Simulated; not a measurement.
Sb:

```
Sb
1.0
     2.15420    1.24373    3.75800
    -2.15420    1.24373    3.75800
     0.00000   -2.48746    3.75800
Sb
2
Direct
  0.76651 0.76651 0.76651
  0.23349 0.23349 0.23349
```

| Item | Value |
| --- | --- |
| Program | unnamed code |
| Task | relaxation of cell and atoms |
| Functional | B3LYP |
| Potentials or basis | built-in PAW |
| Cutoff | 420 eV (not typed: the program's choice for these potentials) |
| k mesh | 4 × 4 × 4 |
| Occupations | fermi-dirac, width 0.05 eV |
| Spin | no spin polarisation |

At the start: volume 30.21 Å³/atom.

Problem. How do energy, volume and symmetry change on relaxing?

Solution. It ends after 10 steps and the volume is 35.33 Å³/atom (+16.9 %); space group R-3m (No. 166, to 0.05 Å).

The path:
```
step  energy change (eV)  largest force (eV/Å)  volume (Å³)
   1              0.0000                0.3874        60.41
   2             -0.1142                0.1621        68.82
   3             -0.1401                0.0864        68.73
   4             -0.1494                0.0054        69.26
   5             -0.1506                0.0244        70.24
   6             -0.1508                0.0089        70.25
   7             -0.1533                0.0101        70.25
   8             -0.1534                0.0004        70.53
   9             -0.1534                0.0003        70.65
  10             -0.1535                0.0003        70.65
```

Final structure:
```
Sb
1.0
     2.20408    1.27252    4.19832
    -2.20408    1.27252    4.19832
     0.00000   -2.54505    4.19832
Sb
2
Cartesian
  0.0000 0.0000 9.7692
  0.0000 0.0000 2.8258
```

Caveat: the k mesh is coarse (spacing up to 0.44 Å⁻¹), so the values aren't converged, least of all with exact exchange; the volume moved by over 15 %; the plane-wave basis is chosen anew once the cell has moved, so the energies of steps on either side of that aren't comparable; the volume moved by +17 % from the deposited cell, more than functionals usually miss; the PAW data sets come from PBE, with cores solved anew for the run's functional, which leaves a small shift of forces and pressure.

Run time: the B3LYP cell relaxation behind this (2 atoms in its input) took 3.2 min of wall time on 2 threads of Intel Xeon at 2.7 GHz, with a peak memory of 0.9 GiB. Command: `dft run input.yaml --threads 2 --pin off --max-ram 5632MiB --backend cpu --events-out ev --progress --plain --runs-dir out`. The host was shared, and the program was a development build.
